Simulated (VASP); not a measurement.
# TlCl (Pm-3m) in VASP: notebook

One crystal, TlCl, is run at these levels: r2SCAN, SCAN; tasks: band structure.

Everything below comes from runs of VASP 6.6.1. Logs are shortened: lines on timing, memory, paths and dates and some standing lists are left out, and cuts for length are marked.

## 1. The structure

The structure is cubic, space group Pm-3m (No. 221). The conventional cell has a = 3.834 Å, b = 3.834 Å, c = 3.834 Å, α = 90.00°, β = 90.00°, γ = 90.00°. Around Tl (site symmetry m-3m) lie 8 Cl at 3.32 Å. Around Cl (site symmetry m-3m) lie 8 Tl at 3.32 Å.

## 2. Band structure, r2SCAN

INCAR

```
  PREC = Accurate
  ENCUT = 520
  EDIFF = 1E-6
  ISMEAR = -1
  SIGMA = 0.05
  LREAL = False
  LASPH = True
  NELM = 80
  ALGO = Normal
  ISIF = 2
  LWAVE = False
  LCHARG = False
  METAGGA = R2SCAN
  LMIXTAU = True
```

KPOINTS

```
regular mesh
0
Gamma
  7 7 7
```

POSCAR

```
TlCl
1.0
    3.8340000000      0.0000000000      0.0000000000
    0.0000000000      3.8340000000      0.0000000000
    0.0000000000      0.0000000000      3.8340000000
Tl Cl
1 1
Direct
    0.0000000000      0.0000000000      0.0000000000
    0.5000000000      0.5000000000      0.5000000000
```

KPOINTS_OPT

```
path GXMGRX,MR
15
line-mode
reciprocal
 0.0000000000  0.0000000000  0.0000000000  G
 0.0000000000  0.5000000000  0.0000000000  X

 0.0000000000  0.5000000000  0.0000000000  X
 0.5000000000  0.5000000000  0.0000000000  M

 0.5000000000  0.5000000000  0.0000000000  M
 0.0000000000  0.0000000000  0.0000000000  G

 0.0000000000  0.0000000000  0.0000000000  G
 0.5000000000  0.5000000000  0.5000000000  R

 0.5000000000  0.5000000000  0.5000000000  R
 0.0000000000  0.5000000000  0.0000000000  X

 0.5000000000  0.5000000000  0.0000000000  M
 0.5000000000  0.5000000000  0.5000000000  R
```

Potentials or basis: VASP PAW PBE potentials, release 64 (Tl_d, Cl).

Started as:

```sh
$ cat potpaw_PBE.64/Tl_d/POTCAR potpaw_PBE.64/Cl/POTCAR > POTCAR
$ mpirun -np 1 vasp_std > vasp.out
```

OUTCAR:

```text
PREC = Accurate
   ENCUT = 520
   EDIFF = 1E-6
   ISMEAR = -1
   LREAL = False
   LASPH = True
   NELM = 80
   ISIF = 2
   METAGGA = R2SCAN

 ion  position               nearest neighbor table
   1  0.000  0.000  0.000-   2 3.32   2 3.32   2 3.32   2 3.32   2 3.32   2 3.32   2 3.32   2 3.32

   2  0.500  0.500  0.500-   1 3.32   1 3.32   1 3.32   1 3.32   1 3.32   1 3.32   1 3.32   1 3.32

  LATTYP: Found a simple cubic cell.
 ALAT       =     3.8340000000

  Lattice vectors:

 A1 = (   3.8340000000,   0.0000000000,   0.0000000000)
 A2 = (   0.0000000000,   3.8340000000,   0.0000000000)
 A3 = (   0.0000000000,   0.0000000000,   3.8340000000)

Analysis of symmetry for initial positions (statically):
=====================================================================
 Subroutine PRICEL returns:
 Original cell was already a primitive cell.

 Routine SETGRP: Setting up the symmetry group for a
 simple cubic supercell.

 Subroutine GETGRP returns: Found 48 space group operations
 (whereof 48 operations were pure point group operations)
 out of a pool of 48 trial point group operations.

The static configuration has the point symmetry O_h .

Analysis of symmetry for dynamics (positions and initial velocities):
=====================================================================
 Subroutine PRICEL returns:
 Original cell was already a primitive cell.

 Routine SETGRP: Setting up the symmetry group for a
 simple cubic supercell.

 Subroutine GETGRP returns: Found 48 space group operations
 (whereof 48 operations were pure point group operations)
 out of a pool of 48 trial point group operations.

The dynamic configuration has the point symmetry O_h .

 Subroutine INISYM returns: Found 48 space group operations
 (whereof 48 operations are pure point group operations),
 and found     1 'primitive' translations

----------------------------------------------------------------------------------------

                                     Primitive cell

  volume of cell :      56.3581

  direct lattice vectors                    reciprocal lattice vectors
     3.834000000  0.000000000  0.000000000     0.260824204  0.000000000  0.000000000
     0.000000000  3.834000000  0.000000000     0.000000000  0.260824204  0.000000000
     0.000000000  0.000000000  3.834000000     0.000000000  0.000000000  0.260824204

  length of vectors
     3.834000000  3.834000000  3.834000000     0.260824204  0.260824204  0.260824204

  position of ions in fractional coordinates (direct lattice)
     0.000000000  0.000000000  0.000000000
     0.500000000  0.500000000  0.500000000

  ion indices of the primitive-cell ions
   primitive index   ion index
                 1           1
                 2           2

----------------------------------------------------------------------------------------

 KPOINTS: regular mesh

Automatic generation of k-mesh.
 Grid dimensions read from file:
 generate k-points for:    7    7    7

 Generating k-lattice:

  Cartesian coordinates                     Fractional coordinates (reciprocal lattice)
     0.037260601  0.000000000  0.000000000     0.142857143  0.000000000  0.000000000
     0.000000000  0.037260601  0.000000000     0.000000000  0.142857143  0.000000000
     0.000000000  0.000000000  0.037260601     0.000000000  0.000000000  0.142857143

  Length of vectors
     0.037260601  0.037260601  0.037260601

  Shift w.r.t. Gamma in fractional coordinates (k-lattice)
     0.000000000  0.000000000  0.000000000

 Subroutine IBZKPT returns following result:
 ===========================================

 Found     20 irreducible k-points:

 Following reciprocal coordinates:
            Coordinates               Weight
  0.000000  0.000000  0.000000      1.000000
  0.142857  0.000000  0.000000      6.000000
  0.285714  0.000000  0.000000      6.000000
  0.428571  0.000000  0.000000      6.000000
  0.142857  0.142857  0.000000     12.000000
  0.285714  0.142857  0.000000     24.000000
[... 12 lines left out ...]
  0.428571  0.428571  0.285714     24.000000
  0.428571  0.428571  0.428571      8.000000
   k-points           NKPTS =     20   k-points in BZ     NKDIM =     20   number of bands    NBANDS=     14
   number of dos      NEDOS =    301   number of ions     NIONS =      2
   total plane-waves  NPLWV =  27000
   dimension x,y,z NGX =    30 NGY =   30 NGZ =   30
   dimension x,y,z NGXF=    60 NGYF=   60 NGZF=   60
   ions per type =               1   1
   NGX,Y,Z   is equivalent  to a cutoff of  13.01, 13.01, 13.01 a.u.
   NGXF,Y,Z  is equivalent  to a cutoff of  26.02, 26.02, 26.02 a.u.
 SYSTEM =  unknown system
   PREC   = accura    normal or accurate (medium, high low for compatibility)
   ISTART =      0    job   : 0-new  1-cont  2-samecut
   ICHARG =      2    charge: 1-file 2-atom 10-const
   ISPIN  =      1    spin polarized calculation?
   LNONCOLLINEAR =      F non collinear calculations
   LSORBIT =      F    spin-orbit coupling
   LASPH  =      T    aspherical Exc in radial PAW
   ENCUT  =  520.0 eV  38.22 Ry    6.18 a.u.   7.13  7.13  7.13*2*pi/ulx,y,z
   NELM   =     80;   NELMIN=  2; NELMDL= -5     # of ELM steps
   EDIFF  = 0.1E-05   stopping-criterion for ELM
   LREAL  =      F    real-space projection
   EDIFFG = 0.1E-04   stopping-criterion for IOM
   NSW    =      0    number of steps for IOM
   IBRION =     -1    ionic relax: 0-MD 1-quasi-New 2-CG
   NFREE  =      0    steps in history (QN), initial steepest desc. (CG)
   ISIF   =      2    stress and relaxation
   ISYM   =      2    0-nonsym 1-usesym 2-fastsym
   POTIM  = 0.5000    time-step for ionic-motion
   TEBEG  =    0.0;   TEEND  =   0.0 temperature during run
   PSTRESS=    0.0 pullay stress
   NELECT =      20.0000    total number of electrons
   NUPDOWN=      -1.0000    fix difference up-down
   EMIN   =  10.00;   EMAX   =-10.00  energy-range for DOS
   EFERMI =   0.00;   METHOD = LEGACY
   ISMEAR =    -1;   SIGMA  =   0.05  broadening in eV -4-tet -1-fermi 0-gaus
   EFERMI_NEDOS =   21; number of points for ismear=-14 and -15
   IALGO  =     38    algorithm
   IMIX   =      4    mixing-type and parameters
     AMIX     =   0.40;   BMIX     =  1.00
     AMIX_MAG =   1.60;   BMIX_MAG =  1.00
  volume/ion in A,a.u.               =      28.18       190.16
  Fermi-wavevector in a.u.,A,eV,Ry     =   1.159043  2.190273 18.277790  1.343380
  Thomas-Fermi vector in A             =   2.295639
   LORBIT       =      0    0 simple, 1 ext, 2 COOP (PROOUT), +10 PAW based schemes
   METAGGA = R2SCAN    functional components
   LHFCALC =     F    Hartree Fock is set to
   AEXX    =    0.0000 exact exchange contribution
   IVDW    =     0    specifies the selected vdW correction
   LEPSILON=     F    determine dielectric tensor
   LRPA    =     F    only Hartree local field effects (RPA)
 non-spin polarized calculation
  energy-cutoff  :      520.00
  volume of cell :       56.36
 maximum number of plane-waves:      1530
 NGX is ok and might be reduce to    30
   NGX = 15   NGY = 15   NGZ = 15

 number of electron      20.0000005 magnetization

 Free energy of the ion-electron system (eV)
  ---------------------------------------------------
  ext. energy  EPLUGINS =         0.00000000
  ---------------------------------------------------
  free energy    TOTEN  =       -61.54944559 eV

  energy without entropy =      -61.54944559  energy(sigma->0) =      -61.54944559

 E-fermi :   3.3007     XC(G=0):  -9.6288

 val. band max:        2.2614867863   @ k =   0.4286   0.0000   0.0000
 cond. band min:       5.2050404604   @ k =   0.4286   0.0000   0.0000
 fundamental gap:      2.9435536741
 Fermi energy:         3.3006955917

 k-point     1 :       0.0000    0.0000    0.0000
  band No.  band energies     occupation
      1     -11.9914      2.00000
      2      -7.8570      2.00000
      3      -7.8570      2.00000
      4      -7.6062      2.00000
      5      -7.6062      2.00000
      6      -7.6062      2.00000
      7      -2.0839      2.00000
      8       0.8144      2.00000
      9       0.8144      2.00000
     10       0.8144      2.00000
     11      10.7691      0.00000
     12      10.7691      0.00000
     13      10.7691      0.00000
     14      10.7912      0.00000

 k-point     2 :       0.1429    0.0000    0.0000
  band No.  band energies     occupation
      1     -11.9468      2.00000
      2      -7.8544      2.00000
      3      -7.8234      2.00000
      4      -7.6216      2.00000
      5      -7.6216      2.00000
      6      -7.6048      2.00000
      7      -2.2950      2.00000
      8       0.8902      2.00000
      9       0.8902      2.00000
     10       1.0134      2.00000
     11       8.8939      0.00000
     12      10.5220      0.00000
     13      10.5220      0.00000
     14      10.9191      0.00000

 k-point     3 :       0.2857    0.0000    0.0000
  band No.  band energies     occupation
      1     -11.8428      2.00000
      2      -7.8485      2.00000
      3      -7.7503      2.00000
      4      -7.6558      2.00000
      5      -7.6558      2.00000
      6      -7.6016      2.00000
      7      -2.7258      2.00000
      8       1.0676      2.00000
      9       1.0676      2.00000
     10       1.5578      2.00000
     11       6.7955      0.00000
     12       9.9707      0.00000
     13       9.9707      0.00000
     14      11.2737      0.00000
[... 256 lines left out ...]
 k-point    19 :       0.4286    0.4286    0.2857
  band No.  band energies     occupation
      1     -11.5316      2.00000
      2      -7.7478      2.00000
      3      -7.7357      2.00000
      4      -7.6950      2.00000
      5      -7.6312      2.00000
      6      -7.5593      2.00000
      7      -0.8896      2.00000
      8      -0.0614      2.00000
      9       0.4680      2.00000
     10       0.6051      2.00000
     11       6.1835      0.00000
     12       6.3321      0.00000
     13       7.5090      0.00000
     14      13.7929      0.00000

 k-point    20 :       0.4286    0.4286    0.4286
  band No.  band energies     occupation
      1     -11.4662      2.00000
      2      -7.7756      2.00000
      3      -7.7756      2.00000
      4      -7.7506      2.00000
      5      -7.5576      2.00000
      6      -7.5576      2.00000
      7      -0.2281      2.00000
      8       0.2850      2.00000
      9       0.2850      2.00000
     10       0.4522      2.00000
     11       5.5829      0.00000
     12       5.5829      0.00000
     13       6.1117      0.00000
     14      15.3810      0.00000

------------------------ aborting loop because EDIFF is reached ----------------------------------------

  FORCE on cell =-STRESS in cart. coord.  units (eV):
  Direction    XX          YY          ZZ          XY          YZ          ZX
  --------------------------------------------------------------------------------------
  -------------------------------------------------------------------------------------
  Total        0.0067148      0.0067148      0.0067148     -0.0000000      0.0000000      0.0000000
  in kB        0.1908924      0.1908924      0.1908924     -0.0000000      0.0000000      0.0000000
  external PRESSURE =       0.1908924 kB  Pullay stress =       0.0000000 kB

 VOLUME and BASIS-vectors are now :
 -----------------------------------------------------------------------------
  energy-cutoff  :      520.00
  volume of cell :       56.36
      direct lattice vectors                 reciprocal lattice vectors
     3.834000000  0.000000000  0.000000000     0.260824204  0.000000000  0.000000000
     0.000000000  3.834000000  0.000000000     0.000000000  0.260824204  0.000000000
     0.000000000  0.000000000  3.834000000     0.000000000  0.000000000  0.260824204

 POSITION                                       TOTAL-FORCE (eV/Angst)
 -----------------------------------------------------------------------------------
      0.00000      0.00000      0.00000         0.000000      0.000000      0.000000
      1.91700      1.91700      1.91700         0.000000      0.000000      0.000000
 -----------------------------------------------------------------------------------
    total drift:                                0.000000      0.000000     -0.000000

  FREE ENERGIE OF THE ION-ELECTRON SYSTEM (eV)
  ---------------------------------------------------
  free  energy   TOTEN  =       -61.5494455859 eV

  energy  without entropy=      -61.5494455858  energy(sigma->0) =      -61.54944559
```

Wall time 1.8 min (1 thread of Intel Xeon Platinum 8559C (Emerald Rapids), shared host); peak memory 0.17 GiB.

Results:

- Free energy: -61.5494 eV
- Pressure: 0.0 GPa
- Band gap along the path: 2.51 eV, direct

Levels at the corners of the path, in eV from the valence-band top:
| point | band 8 | band 9 | band 10 | band 11 | band 12 | band 13 |
| --- | --- | --- | --- | --- | --- | --- |
| Γ | -1.61 | -1.61 | -1.61 | 8.35 | 8.35 | 8.35 |
| X | -1.18 | -1.18 | 0.00 | 2.51 | 7.05 | 7.05 |
| X | -1.18 | -1.18 | 0.00 | 2.51 | 7.05 | 7.05 |
| M | -3.06 | -3.06 | -1.14 | 5.30 | 5.30 | 8.98 |
| M | -3.06 | -3.06 | -1.14 | 5.30 | 5.30 | 8.98 |
| Γ | -1.61 | -1.61 | -1.61 | 8.35 | 8.35 | 8.36 |
| Γ | -1.61 | -1.61 | -1.61 | 8.35 | 8.35 | 8.35 |
| R | -2.12 | -2.12 | -2.12 | 2.92 | 2.92 | 2.92 |
| R | -2.12 | -2.12 | -2.12 | 2.92 | 2.92 | 2.92 |
| X | -1.18 | -1.18 | 0.00 | 2.51 | 7.05 | 7.05 |
| M | -3.06 | -3.06 | -1.14 | 5.30 | 5.30 | 8.98 |
| R | -2.12 | -2.12 | -2.12 | 2.92 | 2.92 | 2.92 |

Caveat: the PAW data sets were made with another functional, which shifts forces and pressure a little; spin-orbit coupling is left out, which moves the levels of the heavy elements.

## 3. Band structure, r2SCAN, spin-orbit coupling, no magnetisation

INCAR

```
SYSTEM = TlCl
PREC     = Accurate       ! precision mode
ENCUT    = 520            ! plane-wave cutoff, eV
EDIFF    = 1E-6           ! SCF threshold, eV
ISMEAR   = -1             ! smearing method
SIGMA    = 0.05           ! smearing width, eV
LREAL    = .FALSE.        ! projectors in reciprocal space
LASPH    = .TRUE.         ! aspherical terms in the spheres
NELM     = 60             ! most SCF steps
ALGO     = Normal         ! electronic algorithm
ISIF     = 2              ! what is computed and relaxed
LWAVE    = .FALSE.        ! write WAVECAR
LCHARG   = .FALSE.        ! write CHGCAR
MAGMOM   = 0 0 0 0 0 0    ! initial moments
LORBIT   = 11             ! projections on sites
LSORBIT  = .TRUE.         ! spin-orbit coupling
GGA_COMPAT= .FALSE.      
METAGGA  = R2SCAN         ! meta-GGA
LMIXTAU  = .TRUE.       
NBANDS   = 32             ! bands
```

KPOINTS

```
Automatic mesh
0
G
  5 5 5
  0 0 0
```

POSCAR is that of step 2.

KPOINTS_OPT is that of step 2.

Potentials or basis: VASP PAW PBE potentials, release 64 (Tl_d, Cl).

Started as:

```sh
$ cat potpaw_PBE.64/Tl_d/POTCAR potpaw_PBE.64/Cl/POTCAR > POTCAR
$ mpirun -np 1 vasp_ncl > vasp.out
```

Wall time 8.5 min (1 thread of Intel Xeon Platinum 8559C (Emerald Rapids), shared host); peak memory 0.33 GiB.

The run converged. Its results:

- Free energy: -61.7197 eV
- Pressure: -0.1 GPa
- Valence electrons inside the program's atomic spheres: Tl 11.09; Cl 5.14

Caveat: the PAW data sets were made with another functional, which shifts forces and pressure a little.

## 4. Band structure, SCAN

INCAR

```
SYSTEM = TlCl
  PREC = Accurate
  ENCUT = 520
  EDIFF = 1E-6
  ISMEAR = -1
  SIGMA = 0.05
  LREAL = .FALSE.
  LASPH = .TRUE.
  NELM = 80
  ALGO = Normal
  ISIF = 2
  LWAVE = .FALSE.
  LCHARG = .FALSE.
  METAGGA = SCAN
  LMIXTAU = .TRUE.
  NBANDS = 17
```

KPOINTS

```
Automatic mesh
0
G
  7 7 7
  0 0 0
```

POSCAR is that of step 3.

KPOINTS_OPT, as its differences from that of step 3:

```diff
@@ -1,3 +1,3 @@
 path GXMGRX,MR
-15
+10
 line-mode
```

Started as:

```sh
$ cat potpaw_PBE.64/Tl_d/POTCAR potpaw_PBE.64/Cl/POTCAR > POTCAR
$ mpirun -np 1 vasp_std > vasp.out
```

It took 1.7 min on 1 thread of Intel Xeon Platinum 8559C (Emerald Rapids), shared host; peak memory 0.18 GiB.

Results (log left out):

* Free energy: -82.4300 eV
* Pressure: -0.3 GPa
* Band gap along the path: 2.45 eV, direct

Levels at the corners of the path, in eV from the valence-band top:
```tsv
point	band 7	band 8	band 9	band 10	band 11	band 12	band 13	band 14
Γ	-4.62	-1.52	-1.52	-1.52	8.13	8.13	8.13	8.54
X	-5.54	-1.08	-1.08	0.00	2.45	6.91	6.91	9.48
X	-5.54	-1.08	-1.08	0.00	2.45	6.91	6.91	9.48
M	-3.46	-2.98	-2.98	-1.04	5.20	5.20	8.70	9.23
M	-3.46	-2.98	-2.98	-1.04	5.20	5.20	8.70	9.23
Γ	-4.62	-1.52	-1.52	-1.52	8.13	8.13	8.13	8.54
Γ	-4.62	-1.52	-1.52	-1.52	8.13	8.13	8.13	8.54
R	-2.28	-2.01	-2.01	-2.01	2.85	2.85	2.85	13.87
R	-2.28	-2.01	-2.01	-2.01	2.85	2.85	2.85	13.87
X	-5.54	-1.08	-1.08	0.00	2.45	6.91	6.91	9.48
M	-3.46	-2.98	-2.98	-1.04	5.20	5.20	8.70	9.23
R	-2.28	-2.01	-2.01	-2.01	2.85	2.85	2.85	13.87
```

Caveat: the PAW data sets were made with another functional, which shifts forces and pressure a little; spin-orbit coupling is left out, which moves the levels of the heavy elements.

## 5. Band structure, SCAN, spin-orbit coupling, no magnetisation

INCAR

```
PREC = Accurate
ENCUT = 520
EDIFF = 1E-6
ISMEAR = -1
SIGMA = 0.05
LREAL = False
LASPH = True
NELM = 100
ALGO = Normal
ISIF = 2
LWAVE = False
LCHARG = False
MAGMOM = 0 0 0 0 0 0
LORBIT = 11
LSORBIT = True
GGA_COMPAT = False
METAGGA = SCAN
LMIXTAU = True
```

KPOINTS

```
regular mesh
0
Gamma
  5 5 5
```

POSCAR is that of step 4.

KPOINTS_OPT, as its differences from that of step 4:

```diff
@@ -1,3 +1,3 @@
 path GXMGRX,MR
-10
+15
 line-mode
```

Started as:

```sh
$ cat potpaw_PBE.64/Tl_d/POTCAR potpaw_PBE.64/Cl/POTCAR > POTCAR
$ mpirun -np 1 vasp_ncl > vasp.out
```

Wall time 7.9 min (1 thread of Intel Xeon Platinum 8559C (Emerald Rapids), shared host); peak memory 0.33 GiB.

It converged, with:

* Free energy: -82.6041 eV
* Pressure: -0.4 GPa
* Valence electrons inside the program's atomic spheres: Tl 11.15; Cl 5.13

Caveat: the PAW data sets were made with another functional, which shifts forces and pressure a little.

## 6. Summary

| level | spin | k mesh | pressure (GPa) |
| --- | --- | --- | --- |
| r2SCAN | off | 7 × 7 × 7 | 0.0 |
| r2SCAN | SOC, no magnetisation | 5 × 5 × 5 | -0.1 |
| SCAN | off | 7 × 7 × 7 | -0.3 |
| SCAN | SOC, no magnetisation | 5 × 5 × 5 | -0.4 |

Alike in all rows: task band structure; potentials or basis VASP PAW PBE potentials, release 64 (Tl_d, Cl); cell as given; cutoff (eV) 520; smearing fermi-dirac 0.05 eV.

The pressure there spans -0.4 GPa (SCAN) to 0.0 GPa (r2SCAN); a positive pressure means that this level wants a larger cell, a negative one a smaller.

Caveats: the PAW data sets were made with another functional, which shifts forces and pressure a little; spin-orbit coupling is left out, which moves the levels of the heavy elements (some runs).

Total energies depend on the potentials used, so only differences within one code and one set of settings carry meaning.
